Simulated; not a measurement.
The following input was run with an electronic-structure code.

```yaml
crystal:
  lattice:
    - [3.6426591292, 2.1030902288, 2.4521508395]
    - [-3.6426591292, 2.1030902288, 2.4521508395]
    - [0.0, -4.2061804576, 2.4521508395]
  atoms:
    - { symbol: Cs, position: [0.5, 0.5, 0.5] }
    - { symbol: Br, position: [0.0, 0.0, 0.0] }
    - { symbol: F, position: [0.0760196383, 0.8114989571, 0.6723139515] }
    - { symbol: F, position: [0.6723139515, 0.0760196383, 0.8114989571] }
    - { symbol: F, position: [0.8114989571, 0.6723139515, 0.0760196383] }
    - { symbol: F, position: [0.9239803617, 0.1885010429, 0.3276860485] }
    - { symbol: F, position: [0.3276860485, 0.9239803617, 0.1885010429] }
    - { symbol: F, position: [0.1885010429, 0.3276860485, 0.9239803617] }
basis:
  ecutwfc: 420
kpoints:
  mp_grid: { grid: [6, 6, 6] }
hamiltonian:
  xc: lda
scf:
  occupations: { method: gaussian, width: 0.02 }
output:
  forces: true
  stress: true
  eigenvalues: true
relax:
  adjacent_minimum: "off"
  f_tol: 0.01
  max_steps: 30
  cell: { stress_tol: 0.1, fix: [volume] }
```

Run as
```bash
dft run input.yaml --threads 2 --pin off --max-ram 5120MiB --backend cpu --events-out ev --progress --plain --runs-dir out
```

Level of theory: DFT LDA, scalar-relativistic, plane waves, PAW.

Abridged output:

```
Pseudopotentials: kind: paw
Pseudopotential: Cs, paw, valence charge 9, recommended cutoff 420 eV (normal)
Pseudopotential: Br, paw, valence charge 7, recommended cutoff 420 eV (normal)
Pseudopotential: F, paw, valence charge 7, recommended cutoff 420 eV (normal)
Functional definition: SPW92
Crystal: 8 atoms, lattice volume = 112.713 Å³
Basis set: ecut = 420 eV, 2217 PW (Γ)
Bands: 37, of which v1, the nominal top of the filled ones, is band 29 counted from 1 (28 counted from 0)
Symmetry: 6 space group operations
Space group: R-3 (ITA 148), of the structure as read, at distance tolerance 4.8e-5 Å
k-points: 40 of 216
Initial density: superposition of atomic densities (neutral atoms: chi_scale 0, normalization atom), corrected by the library's trained network
Initial wavefunctions: pseudopotential atomic-orbital guess
Functional: x = slater, c = lda
SCF iter   1: F=—  HF=-12956.829912 eV  |F-HF|=—  |Δ(HF+E_count)|=         —  Δρ=1.62e-2  dr2=2.02e-1  ethr=1.77e-3  ⟨swp⟩=9.3  Hψ=8485  notcnv=0
SCF iter   2: F=—  HF=-12956.774265 eV  |F-HF|=—  |Δ(HF+E_count)|=   5.56e-2  Δρ=4.63e-3  dr2=1.07e-2  ethr=3.48e-4  ⟨swp⟩=2.0  Hψ=2661  notcnv=0  defer=102
SCF iter   3: F=—  HF=-12956.771610 eV  |F-HF|=—  |Δ(HF+E_count)|=   2.65e-3  Δρ=2.00e-3  dr2=2.73e-3  ethr=1.84e-5  ⟨swp⟩=2.0  Hψ=2432  notcnv=0  defer=102
SCF iter   4: F=—  HF=-12956.770938 eV  |F-HF|=—  |Δ(HF+E_count)|=   6.72e-4  Δρ=4.25e-4  dr2=1.37e-4  ethr=4.70e-6  ⟨swp⟩=2.2  Hψ=2274  notcnv=0  defer=102
SCF iter   5: F=—  HF=-12956.770924 eV  |F-HF|=—  |Δ(HF+E_count)|=   1.46e-5  Δρ=5.28e-5  dr2=3.28e-6  ethr=2.37e-7  ⟨swp⟩=2.0  Hψ=2224  notcnv=0  defer=102
SCF iter   6: F=—  HF=-12956.770923 eV  |F-HF|=—  |Δ(HF+E_count)|=   1.28e-6  Δρ=7.30e-6  dr2=7.22e-8  ethr=1.72e-10  ⟨swp⟩=10.6  Hψ=8626  notcnv=0
SCF iter   7: F=-12956.770923 eV  HF=-12956.770923 eV  |F-HF|=5.31e-10  |Δ(HF+E_count)|=   3.91e-8  Δρ=1.39e-6  dr2=2.47e-9  ethr=1.25e-10  ⟨swp⟩=2.3  Hψ=5211  notcnv=0
SCF 1 converged in 7 iterations: F = -12956.770923 eV  dr2 = 2.47e-9
relax step   1: F+E_penalty+E_count = -12956.77092254 eV  Δ(F+E_penalty+E_count) = +0.000e0 eV  max|allowed force component| = 3.755e-1 eV/Å  Δτ_max = 0.0000 Å  P = +6.445 GPa  Ω = 112.713 Å³  fix = [volume]  reactions: volume +6.445 GPa (7 SCF iters, dr2 threshold 1.00e-7 eV, accepted)
Initial density: handed on by an earlier stage of this run
Initial wavefunctions: those handed on with the density
SCF iter   1: F=—  HF=-12956.794091 eV  |F-HF|=—  |Δ(HF+E_count)|=         —  Δρ=4.36e-3  dr2=3.59e-3  ethr=6.39e-6  ⟨swp⟩=3.7  Hψ=7312  notcnv=0
SCF iter   2: F=—  HF=-12956.793393 eV  |F-HF|=—  |Δ(HF+E_count)|=   6.98e-4  Δρ=1.96e-3  dr2=4.94e-4  ethr=6.20e-6  ⟨swp⟩=2.0  Hψ=2254  notcnv=0
SCF iter   3: F=—  HF=-12956.793370 eV  |F-HF|=—  |Δ(HF+E_count)|=   2.23e-5  Δρ=7.25e-4  dr2=9.12e-5  ethr=8.52e-7  ⟨swp⟩=2.2  Hψ=2388  notcnv=0
SCF iter   4: F=—  HF=-12956.793370 eV  |F-HF|=—  |Δ(HF+E_count)|=   4.43e-7  Δρ=7.61e-5  dr2=2.28e-6  ethr=1.57e-7  ⟨swp⟩=2.6  Hψ=2668  notcnv=0
SCF iter   5: F=-12956.793370 eV  HF=-12956.793370 eV  |F-HF|=7.09e-10  |Δ(HF+E_count)|=   1.15e-7  Δρ=8.81e-6  dr2=8.15e-8  ethr=1.38e-9  ⟨swp⟩=6.6  Hψ=6607  notcnv=0
SCF 2 converged in 5 iterations: F = -12956.793370 eV  dr2 = 8.15e-8
relax step   2: F+E_penalty+E_count = -12956.79336981 eV  Δ(F+E_penalty+E_count) = -2.245e-2 eV  max|allowed force component| = 1.376e-1 eV/Å  Δτ_max = 0.0141 Å  P = +5.047 GPa  Ω = 112.713 Å³  energy of the carried Pulay correction = -1.087e-16 eV  fix = [volume]  reactions: volume +5.047 GPa (5 SCF iters, dr2 threshold 8.00e-7 eV, accepted)
SCF iter   1: F=—  HF=-12956.797292 eV  |F-HF|=—  |Δ(HF+E_count)|=         —  Δρ=2.70e-3  dr2=1.34e-3  ethr=2.39e-6  ⟨swp⟩=3.0  Hψ=6939  notcnv=0
SCF iter   2: F=—  HF=-12956.797049 eV  |F-HF|=—  |Δ(HF+E_count)|=   2.43e-4  Δρ=1.23e-3  dr2=1.97e-4  ethr=2.31e-6  ⟨swp⟩=2.0  Hψ=2118  notcnv=0
SCF iter   3: F=—  HF=-12956.797046 eV  |F-HF|=—  |Δ(HF+E_count)|=   3.01e-6  Δρ=4.34e-4  dr2=3.60e-5  ethr=3.40e-7  ⟨swp⟩=2.5  Hψ=2496  notcnv=0
SCF iter   4: F=—  HF=-12956.797046 eV  |F-HF|=—  |Δ(HF+E_count)|=   2.69e-7  Δρ=4.94e-5  dr2=9.43e-7  ethr=6.21e-8  ⟨swp⟩=2.4  Hψ=2359  notcnv=0
SCF iter   5: F=-12956.797046 eV  HF=-12956.797046 eV  |F-HF|=4.06e-9  |Δ(HF+E_count)|=   1.05e-8  Δρ=5.75e-6  dr2=3.09e-8  ethr=1.38e-9  ⟨swp⟩=5.8  Hψ=6122  notcnv=0
SCF 3 converged in 5 iterations: F = -12956.797046 eV  dr2 = 3.09e-8
relax step   3: F+E_penalty+E_count = -12956.79704574 eV  Δ(F+E_penalty+E_count) = -3.676e-3 eV  max|allowed force component| = 5.664e-3 eV/Å  Δτ_max = 0.0094 Å  P = +4.264 GPa  Ω = 112.713 Å³  fix = [volume]  reactions: volume +4.264 GPa (5 SCF iters, dr2 threshold 8.00e-7 eV, accepted)
Initial wavefunctions: pseudopotential atomic-orbital guess (no wavefunctions were taken with the density)
SCF iter   1: F=—  HF=-12956.797215 eV  |F-HF|=—  |Δ(HF+E_count)|=         —  Δρ=2.88e-5  dr2=7.78e-8  ethr=3.44e-7  ⟨swp⟩=4.1  Hψ=12680  notcnv=0
SCF iter   2: F=—  HF=-12956.797216 eV  |F-HF|=—  |Δ(HF+E_count)|=   1.32e-6  Δρ=1.47e-5  dr2=2.47e-8  ethr=1.34e-10  ⟨swp⟩=3.2  Hψ=3524  notcnv=0
SCF iter   3: F=—  HF=-12956.797216 eV  |F-HF|=—  |Δ(HF+E_count)|=   1.96e-7  Δρ=1.90e-6  dr2=2.44e-9  ethr=4.26e-11  ⟨swp⟩=2.1  Hψ=2401  notcnv=0
SCF iter   4: F=—  HF=-12956.797216 eV  |F-HF|=—  |Δ(HF+E_count)|=  5.93e-10  Δρ=8.71e-7  dr2=3.49e-10  ethr=4.20e-12  ⟨swp⟩=2.1  Hψ=2172  notcnv=0
SCF iter   5: F=-12956.797216 eV  HF=-12956.797216 eV  |F-HF|=1.46e-11  |Δ(HF+E_count)|=  2.31e-10  Δρ=3.39e-7  dr2=6.51e-11  ethr=1.00e-12  ⟨swp⟩=5.2  Hψ=5285  notcnv=0
SCF 4 converged in 5 iterations: F = -12956.797216 eV  dr2 = 6.51e-11
SCF converged after 5 iterations
Free energy (F): -12956.797216 eV
Harris-Foulkes:  -12956.797216 eV  (|F-HF|=1.46e-11)
Internal energy: -12956.797216 eV  (E = F + TS)
E sigma→0 (E₀):  -12956.797216 eV
Fermi energy:    5.001333 eV
--- Per-component energies (eV) ---
  E_band       = -287.077390
  E_kinetic    = 1498.713853
  E_local      = -4058.846400  (includes V_loc(G=0)·N_el)
  E_nonlocal   = 559.930328
  E_hartree    = 1490.709280
  E_xc         = -896.370454
  E_vxc        = -831.274985  (∫ρ·V_xc dr)
  E_paw        = -8189.213512  (= ΣΔE_a)
  E_vpaw       = -437.030558  (= ΣTr[D̂ρ^β])
  E_aug_tail   = 0.012073  (compensation charges beyond the density's cutoff)
  E_ewald      = -3362.888962
  E_core_change = 1.156578  (= ΣΔE_core)
  E_smearing   =  0.000000  (= −TS)
--- Forces (eV/Å), atoms counted from 1 ---
  atom   1  Cs     0.00000000     0.00000000     0.00000000
  atom   2  Br     0.00000000     0.00000000     0.00000000
  atom   3  F      0.00439269     0.00359358    -0.00515052
  atom   4  F     -0.00530848     0.00200739    -0.00515052
  atom   5  F      0.00091579    -0.00560098    -0.00515052
  atom   6  F     -0.00439269    -0.00359358     0.00515052
  atom   7  F      0.00530848    -0.00200739     0.00515052
  atom   8  F     -0.00091579     0.00560098     0.00515052
--- Stress (GPa, compression-positive) ---
        4.278970       0.000000       0.000000
        0.000000       4.278970       0.000000
        0.000000       0.000000       4.241808
  P = ⅓ Tr σ = 4.2666 GPa (42.666 kbar)
--- Band table (eV; the first three rows and the last of 40) ---
  k-point 0: bands = ["-20.7805", "-18.4750", "-18.4402", "-18.4402", "-17.9781", "-17.9781", "-14.0560", "-11.8143", "-4.2290", "-4.1833", "-4.1833", "-1.3012", "-1.3012", "-1.1728", "-1.0517", "-1.0517", "-0.3728", "-0.3728", "-0.2286", "0.9540", "0.9955", "0.9955", "1.1616", "1.1616", "1.2119", "1.3760", "1.6064", "1.6064", "2.5991", "7.3264", "7.3264", "7.3705", "11.7774", "12.9986", "12.9986", "14.7177", "14.8818"]
  k-point 1: bands = ["-20.7563", "-18.5203", "-18.4575", "-18.4327", "-17.9759", "-17.9696", "-14.0284", "-11.8276", "-4.2318", "-4.1851", "-4.1345", "-1.5312", "-1.4679", "-1.3551", "-0.9875", "-0.7064", "-0.3312", "-0.2357", "0.0413", "0.7778", "0.8972", "0.9742", "1.0750", "1.1711", "1.2818", "1.3391", "1.5096", "1.6420", "2.7539", "7.2394", "7.2882", "7.3450", "12.1129", "13.0722", "13.1096", "14.6624", "14.7115"]
  k-point 2: bands = ["-20.7050", "-18.6362", "-18.4627", "-18.4150", "-17.9719", "-17.9608", "-13.9732", "-11.8555", "-4.2533", "-4.1853", "-4.0168", "-1.8443", "-1.6823", "-1.4322", "-0.8887", "-0.3156", "-0.1429", "-0.0087", "0.4360", "0.4553", "0.5843", "0.7297", "1.0310", "1.1213", "1.3191", "1.3440", "1.5550", "1.6975", "2.9494", "7.0651", "7.1929", "7.3220", "12.8076", "13.2160", "13.4879", "14.4170", "14.6121"]
  k-point 39: bands = ["-20.5179", "-18.6374", "-18.5546", "-18.5546", "-18.0025", "-18.0025", "-14.0051", "-11.7518", "-4.0181", "-3.9309", "-3.9309", "-2.3379", "-2.0973", "-2.0973", "0.0120", "0.0120", "0.1754", "0.1754", "0.3228", "0.7671", "0.7671", "0.8782", "0.8849", "0.8849", "0.9499", "1.3720", "1.5422", "1.5422", "2.7032", "7.1851", "7.3103", "7.3103", "13.1718", "13.1718", "14.1614", "15.3357", "15.3357"]
--- Relaxed structure (3 steps of the walk, 3 accepted, 1 SCFs on fresh bases) ---
  F+E_penalty+E_count = -12956.79721605 eV   max|allowed force component| = 5.601e-3 eV/Å   (the final SCF, on the basis selected at the relaxed cell)
  cell:  # Å, volume = 112.7132 Å³
    - [3.64541960, 2.10468399, 2.44843848]
    - [-3.64541960, 2.10468399, 2.44843848]
    - [0.0, -4.20936798, 2.44843848]
  atoms:
    - { symbol: Cs, position: [0.5, 0.5, 0.5] }
    - { symbol: Br, position: [0.0, 0.0, 0.0] }
    - { symbol: F, position: [0.07601001, 0.81185401, 0.66755819] }
    - { symbol: F, position: [0.66755819, 0.07601001, 0.81185401] }
    - { symbol: F, position: [0.81185401, 0.66755819, 0.07601001] }
    - { symbol: F, position: [0.92398998, 0.18814598, 0.33244180] }
    - { symbol: F, position: [0.33244180, 0.92398998, 0.18814598] }
    - { symbol: F, position: [0.18814598, 0.33244180, 0.92398998] }
```

The relaxation met its thresholds.

The run took 23 s on 2 threads of Arm Neoverse V1, on a shared host, peak memory 0.45 GiB.